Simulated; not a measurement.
Method: DFT PBE, scalar-relativistic, plane waves, PAW. Settings: cutoff 420 eV, Γ-centred meshes spaced at most about 0.3 Å⁻¹, and about 0.25 Å⁻¹ or finer for metals (2π included), Gaussian smearing. No spin polarisation.

These are static total energies at zero pressure.

Two forms of BiAu₂ were relaxed alike.

A.

```cif
data_structure
_symmetry_space_group_name_H-M 'Fm-3m'
_symmetry_Int_Tables_number 225
_cell_length_a 6.7824
_cell_length_b 6.7824
_cell_length_c 6.7824
_cell_angle_alpha 90.000
_cell_angle_beta 90.000
_cell_angle_gamma 90.000
_cell_volume 312.00
loop_
_atom_site_label
_atom_site_type_symbol
_atom_site_symmetry_multiplicity
_atom_site_Wyckoff_symbol
_atom_site_fract_x
_atom_site_fract_y
_atom_site_fract_z
_atom_site_occupancy
Bi1 Bi 4 a 0.00000 0.00000 0.00000 1
Au1 Au 8 c 0.25000 0.75000 0.75000 1
```

B.

```cif
data_structure
_symmetry_space_group_name_H-M 'Fd-3m:1'
_symmetry_Int_Tables_number 227
_cell_length_a 8.0842
_cell_length_b 8.0842
_cell_length_c 8.0842
_cell_angle_alpha 90.000
_cell_angle_beta 90.000
_cell_angle_gamma 90.000
_cell_volume 528.33
loop_
_atom_site_label
_atom_site_type_symbol
_atom_site_symmetry_multiplicity
_atom_site_Wyckoff_symbol
_atom_site_fract_x
_atom_site_fract_y
_atom_site_fract_z
_atom_site_occupancy
Bi1 Bi 8 b 0.00000 0.00000 0.50000 1
Au1 Au 16 c 0.87500 0.87500 0.12500 1
```

Problem. Which form is favoured at zero pressure, and by what margin per atom?

Solution. B is lower, by 169 meV/atom. A has the fluorite type, space group Fm-3m (No. 225), 26.0 Å³/atom and no gap on its mesh; B has the cubic Laves (C15) type, space group Fd-3m (No. 227), 22.0 Å³/atom and no gap. Counting all near atoms (those within 1.25 times the shortest distance at each site; a plus sign parts nearer from farther groups), A has Bi 8, Au 4+6 and B has Bi 16, Au 6+6. The denser one is the lower, and pressure would at first widen the difference. In A, Bi has 8 Au at 2.94 Å; Au has 4 Bi at 2.94 Å and 6 Au at 3.39 Å. In B, Bi has 12 Au at 3.35 Å and 4 Bi at 3.50 Å; around Au lie 6 Au at 2.86 Å and 6 Bi at 3.35 Å. Origin: A, invented; B, reached from a cell as deposited in COD, among other starts.

These runs have no spin–orbit coupling, which can matter for Au and Bi. Cells relaxed within their symmetry can be saddle points.
